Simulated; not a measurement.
Cu3Pd:

```
Pd Cu
1.0
     3.69700    0.00000    0.00000
     0.00000    3.69700    0.00000
     0.00000    0.00000    3.65900
Pd Cu
1 3
Cartesian
  0.0000 0.0000 0.0000
  1.8485 1.8485 0.0000
  1.8485 0.0000 1.8295
  0.0000 1.8485 1.8295
```

Base run:

| Property | Result |
| --- | --- |
| Program | unnamed code |
| Functional | PBEsol |
| Potentials or basis | built-in PAW |
| Cutoff | 420 eV |
| Density cutoff | 1680 eV |
| k mesh | 7 × 7 × 7 |
| Occupations | fermi-dirac, width 0.05 eV |
| Spin | no spin polarisation |

Its results: band gap on the k mesh none (metal or under the smearing width); pressure -3.9 GPa.

**Question.** After a change of settings the same cell gave: band gap on the k mesh none (metal or under the smearing width); pressure -2.2 GPa. Which change was it?
A. k mesh from 7 × 7 × 7 to 4 × 4 × 4
B. spin from no spin polarisation to spin-orbit coupling, no magnetisation; potential files from those of the base run to others of the same set
C. functional from PBEsol to r2SCAN; cutoff from 420 eV to 500 eV; density cutoff from 1680 eV to 2000 eV; k mesh from 7 × 7 × 7 to 4 × 4 × 4
D. functional from PBEsol to LDA; k mesh from 7 × 7 × 7 to 4 × 4 × 4

**Answer.** C.

Caveats: some runs use coarse meshes; the PAW data sets come from PBE, with cores solved anew for the run's functional, which leaves a small shift of forces and pressure.

Not every run made on this cell is shown here.

Wall times with 4 atoms in the input: LDA band structure, 5.3 s; PBEsol band structure (2 runs), 3.6 to 8.8 s each; r2SCAN band structure, 7.6 s; PBEsol band structure with spin-orbit coupling, 82 s. They ran on 2 threads of Arm Neoverse V2 or Intel Xeon 6975P-C (Granite Rapids). The times give a sense of scale, and aren't a controlled comparison. The hosts were shared with other jobs. The program was a development build.
